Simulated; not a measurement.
## GaN: generalised stacking fault

These are results of DFT LDA, scalar-relativistic, plane waves, PAW, not measurements. Cutoff 420 eV, Γ-centred 10×10×3 k-points, Gaussian smearing of 0.05 eV. No spin polarisation. Energies are free energies at this smearing, counted from the undisturbed cell; pressure is positive in compression.

Reference structure (as given, not relaxed at this level; it stands at -4.5 GPa):

```xyz
8
Lattice="-3.1800 0.0000 0.0000 -1.5900 -2.7540 0.0000 0.0000 0.0000 10.3320" Properties=species:S:1:pos:R:3 pbc="T T T"
Ga   -1.5900   -0.9180    9.3634
Ga   -1.5900   -0.9180    4.1974
Ga   -3.1800   -1.8360    1.6144
Ga   -3.1800   -1.8360    6.7804
N    -1.5900   -0.9180    0.9686
N    -1.5900   -0.9180    6.1346
N    -3.1800   -1.8360    3.5516
N    -3.1800   -1.8360    8.7176
```

The cut lies on the cell's a–b face, a (0 0 1) plane (indices in the standard cell, whose axes needn't be the Cartesian ones shown) of area 8.76 Å², between layers 1.94 Å apart. Vector c is tilted by f times 1·a + 0·b (length 3.180 Å) with the atoms' Cartesian places fixed: one unrelaxed fault a cell.

| f | γ (mJ/m²) | shear traction, the slope of γ along the slip (GPa) | gap on the mesh (eV) |
| --- | --- | --- | --- |
| 0.0000 | 0 | 0.0 | 1.97 |
| 0.1000 | 174 | 11.0 | 1.86 |
| 0.2000 | 693 | 21.3 | 1.67 |
| 0.3000 | 1469 | ? | ? |
| 0.4000 | 2221 | 19.0 | 1.24 |
| 0.5000 | 2543 | 0.0 | 1.17 |

By symmetry 0.6000 repeats 0.4000, 0.8000 repeats 0.2000, 0.7000 repeats 0.3000, 0.9000 repeats 0.1000 in energy, with the opposite slope along the path.

(1) Give the withheld values.

Answers

(1) shear traction, the slope of γ along the slip (GPa) at f = 0.3000: 26.0; gap on the mesh (eV) at f = 0.3000: 1.44.

Cost: 6 runs of about 5.5 core-minutes in all, on Arm Neoverse V1 (shared hosts).